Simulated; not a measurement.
## Calculated with an electronic-structure code: CsICl₂, relaxation

The input file (plane waves):

```yaml
crystal:
  lattice:
    - [5.531075, 0.0, 0.0]
    - [1.830837, 5.219276, 0.0]
    - [1.830837, 1.297977, 5.055305]
  atoms:
    - { symbol: I, position: [0.5, 0.5, 0.5] }
    - { symbol: Cs, position: [0.0, 0.0, 0.0] }
    - { symbol: Cl, position: [0.2913, 0.2913, 0.2913] }
    - { symbol: Cl, position: [0.7087, 0.7087, 0.7087] }
  symmetry: { tolerance: 0.0003 }
kpoints:
  mp_grid: { grid: [4, 4, 4], shift: [0, 0, 0] }
magnetization:
  spin_polarized: false
scf:
  occupations: { method: methfessel_paxton, width: 0.0115 }
  algorithm: direct_min
hamiltonian:
  pseudopotentials: { kind: paw }
  xc: lc_wpbe
basis:
  ecutwfc: 420
output:
  forces: true
  stress: true
  eigenvalues: true
relax:
  max_steps: 40
  cell: {}
```

Run with:

```bash
dft run input.yaml --threads 1 --pin off --max-ram 2560MiB --backend cpu --events-out ev --progress --plain --runs-dir out
```

Origin of the cell: a database entry, scaled a little.

Output:

```
Error: scf.algorithm: direct_min / scf.convergence.dm_fallback with hamiltonian.xc: <hybrid> without scf.eigensolver.kind.support_functions — direct minimisation on plane waves has no term of exact exchange; use an LDA or a GGA, or take scf.algorithm: direct_min and scf.convergence.dm_fallback out of the deck
```

The input was rejected before any iteration.

Caveats: no spin-orbit coupling, though heavy elements are present; the k mesh is coarse if the cell is a metal.

Run time: the run behind this (4 atoms in its input) lasted 0.04 s of wall time on one thread of Arm Neoverse N1. The host was shared, and the program was a development build.
